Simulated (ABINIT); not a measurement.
# TiS (P-6m2) in ABINIT: settings compared

The runs below take TiS through single point, with AM05, revPBE, PW91, WC.

All numbers are computed with ABINIT 10.8.3 (patched build); they aren't measurements. Logs are shortened: lines on timing, memory, paths and dates and some standing lists are left out, and cuts for length are marked. The log counts tension as positive stress, the text compression.

## Step 1: The crystal as given

Symmetry: P-6m2, No. 187, hexagonal system. The conventional cell has a = 3.267 Å, b = 3.267 Å, c = 3.217 Å, α = 90.00°, β = 90.00°, γ = 120.00°. Around Ti (site symmetry -6m2) lie 6 S at 2.48 Å. S (site symmetry -6m2) has 6 Ti at 2.48 Å as nearest neighbours.

The cell comes from a database or a generator and needn't be the stable form of this composition.

## Step 2: Single point, AM05

run.abi

```
# Pseudopotentials
pp_dirpath "./"
pseudos "Ti.GGA_PBE-JTH.xml, S.GGA_PBE-JTH.xml"

# Structure
acell 3*1.0 Angstrom
rprim
     3.2671707815     0.0000000000     0.0000000000
    -1.6335853908     2.8294528953     0.0000000000
     0.0000000000     0.0000000000     3.2170621100
ntypat 2
znucl 22 16
natom 2
typat 1 2
xcart
     1.6335853909     0.9431509650     0.0000000000
     0.0000000000     0.0000000000     1.6085310550 Angstrom

# Plane-wave basis
ecut 24.0
pawecutdg 46.0
pawxcdev 0

# k points
kptopt 1
ngkpt 9 9 8
nshiftk 1
shiftk 0.0 0.0 0.0

# Exchange and correlation
ixc -120135

# Bands and occupations
nband 13
occopt 3
tsmear 0.05 eV

# SCF cycle
nstep 100
tolvrs 1.0e-9

# Output
iomode 3
prtwf 0
prtden 0
prteig 0
prtebands 0
```

Potentials or basis: JTH PAW PBE v2.0.

Command:

```
$ abinit run.abi > log 2>&1
```

run.abo:

```text
.Version 10.8.3 of ABINIT
 Symmetries : space group P-6 m 2 (#187); Bravais hP (primitive hexag.)
================================================================================
 Values of the parameters that define the memory need of the present run
     intxc =       0    ionmov =       0      iscf =      17    lmnmax =      18
     lnmax =       6     mgfft =      30  mpssoang =       3    mqgrid =    3001
     natom =       2  nloc_mem =       2    nspden =       1   nspinor =       1
    nsppol =       1      nsym =      12    n1xccc =       1    ntypat =       2
    occopt =       3   xclevel =       2
       mpw =        1147          nfft =       27000          nkpt =          60
 PAW method is used; the additional fine FFT grid is defined by:
   mgfftf=        40    nfftf =     64000
================================================================================
================================================================================

--------------------------------------------------------------------------------
------------- Echo of variables that govern the present computation ------------
--------------------------------------------------------------------------------
 -outvars: echo values of preprocessed input variables --------
            acell      1.8897261259E+00  1.8897261259E+00  1.8897261259E+00 Bohr
              amu      4.78800000E+01  3.20660000E+01
             ecut      2.40000000E+01 Hartree
                       outvar_i_n : Printing only first  50 k-points.
              ixc     -120135
                       outvar_i_n : Printing only first  50 k-points.
         kptrlatt        9    0    0      0    9    0      0    0    8
          kptrlen      4.86349305E+01
            natom           2
            nband          13
            ngfft          30      30      30
          ngfftdg          40      40      40
             nkpt          60
            nstep         100
             nsym          12
           ntypat           2
                       prtocc : prtvol=0, do not print more k-points.
           occopt           3
        pawecutdg      4.60000000E+01 Hartree
         pawxcdev           0
           prtden           0
        prtebands           0
           prteig           0
            prtwf           0
            rprim      3.2671707815E+00  0.0000000000E+00  0.0000000000E+00
                      -1.6335853908E+00  2.8294528953E+00  0.0000000000E+00
                       0.0000000000E+00  0.0000000000E+00  3.2170621100E+00
          spgroup         187
           tolvrs      1.00000000E-09
           tsmear      1.83746611E-03 Hartree
            typat      1  2
           useylm           1
                       outvars : Printing only first  50 k-points.
           xangst      1.6335853909E+00  9.4315096500E-01  0.0000000000E+00
                       1.6666663946E-10 -9.9999853196E-11  1.6085310550E+00
            xcart      3.0870289921E+00  1.7822970192E+00  0.0000000000E+00
                       3.1495430290E-10 -1.8897233517E-10  3.0396831590E+00
             xred      6.6666666670E-01  3.3333333330E-01  0.0000000000E+00
                       3.3341292690E-11 -3.5342469692E-11  5.0000000000E-01
            znucl       22.00000   16.00000

================================================================================

 chkinp: Checking input parameters for consistency.

================================================================================
== DATASET  1 ==================================================================

--- !DatasetInfo
iteration_state: {dtset: 1, }
dimensions: {natom: 2, nkpt: 60, mband: 13, nsppol: 1, nspinor: 1, nspden: 1, mpw: 1147, }
cutoff_energies: {ecut:  24.0, pawecutdg:  46.0, }
electrons: {nelect:   1.80000000E+01, charge:   0.00000000E+00, occopt:   3.00000000E+00, tsmear:   1.83746611E-03, }
meta: {optdriver: 0, ionmov: 0, optcell: 0, iscf: 17, paral_kgb: 0, }
...

 Real(R)+Recip(G) space primitive vectors, cartesian coordinates (Bohr,Bohr^-1):
 R(1)=  6.1740580  0.0000000  0.0000000  G(1)=  0.1619680  0.0935123  0.0000000
 R(2)= -3.0870290  5.3468911  0.0000000  G(2)=  0.0000000  0.1870246  0.0000000
 R(3)=  0.0000000  0.0000000  6.0793663  G(3)=  0.0000000  0.0000000  0.1644908
 Unit cell volume ucvol=  2.0069213E+02 bohr^3
 Angles (23,13,12)=  9.00000000E+01  9.00000000E+01  1.20000000E+02 degrees

 Coarse grid specifications (used for wave-functions):

 getcut: wavevector=  0.0000  0.0000  0.0000  ngfft=  30  30  30
         ecut(hartree)=     24.000   => boxcut(ratio)=   2.20496

 getcut : COMMENT -
  Note that boxcut > 2.2 ; recall that boxcut=Gcut(box)/Gcut(sphere) = 2
  is sufficient for exact treatment of convolution.
  Such a large boxcut is a waste : you could raise ecut
  e.g. ecut=   29.171166 Hartrees makes boxcut=2

 Fine grid specifications (used for densities):

 getcut: wavevector=  0.0000  0.0000  0.0000  ngfft=  40  40  40
         ecut(hartree)=     46.000   => boxcut(ratio)=   2.12200

[... 41 lines left out ...]

 At SCF step   12       nres2   =  8.84E-10 < tolvrs=  1.00E-09 =>converged.

 Cartesian components of stress tensor (hartree/bohr^3)
  sigma(1 1)=  1.88881665E-04  sigma(3 2)=  0.00000000E+00
  sigma(2 2)=  1.88881665E-04  sigma(3 1)=  0.00000000E+00
  sigma(3 3)=  2.14050208E-04  sigma(2 1)=  2.30232339E-13

--- !ResultsGS
iteration_state: {dtset: 1, }
comment   : Summary of ground state results
lattice_vectors:
- [  6.1740580,   0.0000000,   0.0000000, ]
- [ -3.0870290,   5.3468911,   0.0000000, ]
- [  0.0000000,   0.0000000,   6.0793663, ]
lattice_lengths: [   6.17406,    6.17406,    6.07937, ]
lattice_angles: [ 90.000,  90.000, 120.000, ] # degrees, (23, 13, 12)
lattice_volume:   2.0069213E+02
convergence: {deltae:  3.614E-11, res2:  8.837E-10, residm:  5.874E-04, diffor: null, }
etotal    :  -6.89545324E+01
entropy   :   0.00000000E+00
fermie    :   3.59909403E-01
cartesian_stress_tensor: # hartree/bohr^3
- [  1.88881665E-04,   2.30232339E-13,   0.00000000E+00, ]
- [  2.30232339E-13,   1.88881665E-04,   0.00000000E+00, ]
- [  0.00000000E+00,   0.00000000E+00,   2.14050208E-04, ]
pressure_GPa:  -5.8039E+00
xred      :
- [  6.6667E-01,   3.3333E-01,   0.0000E+00, Ti]
- [  3.3341E-11,  -3.5342E-11,   5.0000E-01,  S]
cartesian_forces: # hartree/bohr
- [  4.36122438E-29,  -2.26615867E-28,  -0.00000000E+00, ]
- [ -4.36122438E-29,   2.26615867E-28,  -0.00000000E+00, ]
force_length_stats: {min:   2.30774303E-28, max:   2.30774303E-28, mean:   2.30774303E-28, }
...

 Integrated electronic density in atomic spheres:
 ------------------------------------------------
 Atom  Sphere_radius  Integrated_density
    1        2.30803         10.23237460
    2        1.90380          3.64102365

================================================================================

 ----iterations are completed or convergence reached----

 Mean square residual over all n,k,spin=   15.427E-07; max=  58.741E-05
 reduced coordinates (array xred) for    2 atoms
       0.666666666700      0.333333333298      0.000000000000
       0.000000000033     -0.000000000035      0.500000000000
 rms dE/dt=  9.3276E-28; max dE/dt=  5.3853E-28; dE/dt below (all hartree)
    1      -0.000000000000      0.000000000000      0.000000000000
    2       0.000000000000     -0.000000000000      0.000000000000

 cartesian coordinates (angstrom) at end:
    1      1.63358539090000     0.94315096500000     0.00000000000000
    2      0.00000000016667    -0.00000000010000     1.60853105500000

 cartesian forces (hartree/bohr) at end:
    1      0.00000000000000    -0.00000000000000    -0.00000000000000
    2     -0.00000000000000     0.00000000000000    -0.00000000000000
 frms,max,avg= 1.3323761E-28 2.2661587E-28   0.000E+00  0.000E+00  0.000E+00 h/b

 cartesian forces (eV/Angstrom) at end:
    1      0.00000000000000    -0.00000000000000    -0.00000000000000
    2     -0.00000000000000     0.00000000000000    -0.00000000000000
 frms,max,avg= 6.8513532E-27 1.1653056E-26   0.000E+00  0.000E+00  0.000E+00 e/A
 length scales=  1.889726125908  1.889726125908  1.889726125908 bohr
              =  1.000000000000  1.000000000000  1.000000000000 angstroms
 Fermi (or HOMO) energy (hartree) =   0.35991   Average Vxc (hartree)=  -0.43064
 Eigenvalues (hartree) for nkpt=  60  k points:
 kpt#   1, nband= 13, wtk=  0.00154, kpt=  0.0000  0.0000  0.0000 (reduced coord)
  -1.73037   -0.86650   -0.85994   -0.85994   -0.21728    0.24505    0.24505    0.26089
   0.28065    0.40767    0.40767    0.45715    0.45715
      occupation numbers for kpt#   1
   2.00000    2.00000    2.00000    2.00000    2.00000    2.00000    2.00000    2.00000
   2.00000    0.00000    0.00000    0.00000    0.00000
 prteigrs : prtvol=0 or 1, do not print more k-points.

--- !EnergyTerms
iteration_state     : {dtset: 1, }
comment             : Components of total free energy in Hartree
kinetic             :  1.23497826175505E+01
hartree             :  1.32877692292678E+01
xc                  : -6.91100242659182E+00
Ewald energy        : -5.26993812529906E+01
psp_core            :  2.57681484580180E+00
local_psp           : -3.94006960802952E+01
PAW spherical_terms :  1.84229329446284E+00
internal            : -6.89544197727947E+01
'-kT*entropy'       : -1.03888836593740E-04
total_energy        : -6.89545236616313E+01
total_energy_eV     : -1.87634817676429E+03
...

--- !EnergyTermsDC
iteration_state     : {dtset: 1, }
comment             : '"Double-counting" decomposition of free energy'
band_energy         : -7.23388246083887E+00
Ewald energy        : -5.26993812529906E+01
psp_core            :  2.57681484580180E+00
xc_dc               : -1.27238193860326E+01
PAW spherical_terms :  1.12583977034631E+00
internal            : -6.89544284837140E+01
'-kT*entropy'       : -1.03888836593740E-04
total_energy_dc     : -6.89545323725506E+01
total_energy_dc_eV  : -1.87634841380047E+03
...

--- !EnergyTermsWithPAWCore
iteration_state     : {dtset: 1, }
comment             : 'Components of total free energy, including PAW core contributions'
Total energy        : -1.25035543177825E+03
Total energy DC     : -1.25035544048917E+03
Total energy (eV)   : -3.40239045988784E+04
Total energy DC (eV): -3.40239048359146E+04
...

 Cartesian components of stress tensor (hartree/bohr^3)
  sigma(1 1)=  1.88881665E-04  sigma(3 2)=  0.00000000E+00
  sigma(2 2)=  1.88881665E-04  sigma(3 1)=  0.00000000E+00
  sigma(3 3)=  2.14050208E-04  sigma(2 1)=  2.30232339E-13

-Cartesian components of stress tensor (GPa)         [Pressure= -5.8039E+00 GPa]
- sigma(1 1)=  5.55709045E+00  sigma(3 2)=  0.00000000E+00
- sigma(2 2)=  5.55709045E+00  sigma(3 1)=  0.00000000E+00
- sigma(3 3)=  6.29757455E+00  sigma(2 1)=  6.77366927E-09

== END DATASET(S) ==============================================================
================================================================================

 -outvars: echo values of variables after computation  --------
            acell      1.8897261259E+00  1.8897261259E+00  1.8897261259E+00 Bohr
           etotal     -6.8954532373E+01
            fcart      4.3612243848E-29 -2.2661586653E-28 -0.0000000000E+00
                      -4.3612243848E-29  2.2661586653E-28 -0.0000000000E+00
            rprim      3.2671707815E+00  0.0000000000E+00  0.0000000000E+00
                      -1.6335853908E+00  2.8294528953E+00  0.0000000000E+00
                       0.0000000000E+00  0.0000000000E+00  3.2170621100E+00
           strten      1.8888166544E-04  1.8888166526E-04  2.1405020842E-04
                       0.0000000000E+00  0.0000000000E+00  2.3023233887E-13
           xangst      1.6335853909E+00  9.4315096500E-01  0.0000000000E+00
                       1.6666663946E-10 -9.9999853196E-11  1.6085310550E+00
             xred      6.6666666670E-01  3.3333333330E-01  0.0000000000E+00
                       3.3341292690E-11 -3.5342469692E-11  5.0000000000E-01
 Calculation completed.
```

Wall time 36 s (1 thread of Arm Neoverse V1, shared host); peak memory 0.12 GiB.

Results:

- Free energy: -1876.3484 eV
- Pressure: -5.8 GPa
- Band gap on the k mesh: none (metal or under the smearing width)
- Valence electrons inside the program's atomic spheres: Ti 10.23; S 3.64

Levels at points of the mesh, in eV from the Fermi level:
| k point | band 7 | band 8 | band 9 | band 10 | band 11 | band 12 |
| --- | --- | --- | --- | --- | --- | --- |
| (0.00, 0.00, 0.00) | -3.13 | -2.69 | -2.16 | 1.30 | 1.30 | 2.65 |
| (0.00, 0.00, 0.50) | -2.58 | -2.58 | -0.05 | -0.05 | 1.73 | 1.86 |

Caveat: the PAW data sets were made with another functional, which shifts forces and pressure a little.

(Part 1 of 2 ends here.)
